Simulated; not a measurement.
**Moment against volume in MnNi3 (Pm-3m)**

The reference geometry is a structure as deposited in COD; nothing is relaxed.

The runs share PBE, 8×8×8 k mesh, Fermi–Dirac smearing of 0.03 eV. PAW means the program on its default frozen-core files; LAPW is all-electron LAPW. Site moments are integrated in spheres about the atoms, whose radii differ between the methods.

The reference run was typed so:

```yaml
crystal:
  lattice:
    - [3.593, 0.0, 0.0]
    - [0.0, 3.593, 0.0]
    - [0.0, 0.0, 3.593]
  atoms:
    - { symbol: Mn, position: [0.0, 0.0, 0.0], spin: 4.0 }
    - { symbol: Ni, position: [0.0, 0.5, 0.5], spin: 1.5 }
    - { symbol: Ni, position: [0.5, 0.0, 0.5], spin: 1.5 }
    - { symbol: Ni, position: [0.5, 0.5, 0.0], spin: 1.5 }
magnetization:
  spin_polarized: true
kpoints:
  mp_grid: { grid: [8, 8, 8] }
scf:
  occupations: { method: fermi_dirac, width: 0.03 }
  lower_state_search: "off"
hamiltonian:
  xc: pbe
  pseudopotentials: { kind: paw }
output:
  forces: true
  stress: true
  eigenvalues: true
  populations: true
  write_density: true
  write_potential: true
  elf: true
  volumetric_format: npy
```

Command: `dft run input.yaml --threads 2 --pin off --max-ram 6144MiB --backend cpu --events-out ev --progress --plain --runs-dir out`

The input for «volume scaled by 0.8» by LAPW differs from it in these lines, output keys apart:

```diff
-    - [3.593, 0.0, 0.0]
-    - [0.0, 3.593, 0.0]
-    - [0.0, 0.0, 3.593]
+    - [3.3354457358, 0.0, 0.0]
+    - [0.0, 3.3354457358, 0.0]
+    - [0.0, 0.0, 3.3354457358]
-  pseudopotentials: { kind: paw }
+  pseudopotentials: { kind: all_electron, lapw: { basis_error: 0.001 } }
```

The cell shown is scaled evenly to other volumes, and every spin-polarised run starts from the same moments.

Task: Over V/V₀ from 0.66 to 1.25, do the moments collapse, and if so where?

Result: The moments survive down to the smallest volume, V/V₀ = 0.66 at 181 GPa, where the largest is 2.05 μB.
| V/V₀ | Å³/atom | M PAW (μB/cell) | M LAPW (μB/cell) | largest site moment, PAW (μB) | P PAW (GPa) | P LAPW (GPa) | F − F(unpolarised), PAW (meV/atom) |
| --- | --- | --- | --- | --- | --- | --- | --- |
| 0.66 | 7.65 | 3.15 | – | 2.05 | 180.7 | – | -54 |
| 0.74 | 8.58 | 3.48 | – | 2.33 | 96.6 | – | -106 |
| 0.8 | 9.28 | 4.02 | 4.03 | 2.58 | 57.8 | 57.8 | -146 |
| 0.86 | 9.97 | 4.39 | – | 2.79 | 30.9 | – | -188 |
| 0.92 | 10.67 | 4.66 | 4.66 | 2.98 | 12.3 | 12.3 | -229 |
| 0.96 | 11.13 | 4.85 | – | 3.12 | 3.4 | – | -258 |
| 1 | 11.60 | 5.04 | 5.04 | 3.26 | -3.5 | -3.5 | -286 |
| 1.04 | 12.06 | 5.15 | – | 3.36 | -9.2 | – | -315 |
| 1.1 | 12.76 | 5.31 | – | 3.49 | -15.4 | – | -357 |
| 1.25 | 14.50 | 5.65 | 5.66 | 3.74 | -23.7 | -23.7 | -454 |

Task: Fit a third-order Birch–Murnaghan equation to the PAW pressures of the magnetic runs between 0.85 and 1.11 V₀. What are the zero-pressure volume and bulk modulus, and what do the unpolarised runs give?

Result: V = 11.34 Å³/atom (0.978 V₀), B = 175 GPa, B′ = 4.9, with a worst miss of 0.14 GPa. The unpolarised pressures, 21.3, 2.7, -6.4, -13.5, -19.0, -24.9 GPa at V/V₀ = 0.86, 0.92, 0.96, 1, 1.04, 1.1, give 10.79 Å³/atom and 223 GPa, so the moments change the volume by +5.1 %. Cell shape and inner coordinates are held, so these aren't the relaxed crystal's values unless symmetry fixes them.

Under strong compression frozen cores are worth checking against an all-electron run. The runs typed with the search for lower states off end where their start leads. These are results for the start and cell typed. The real compound can order otherwise, in a larger cell, or not at all, since semilocal functionals at zero temperature often overstate magnetism.

Time and hardware: 24 timed runs behind this (inputs of 4 atoms) needed 0.84 to 28 s of wall time each (median 3.3 s), on 2 threads of Arm Neoverse V2 or Intel Xeon 6975P-C (Granite Rapids). The hosts were shared, and the program was a development build.
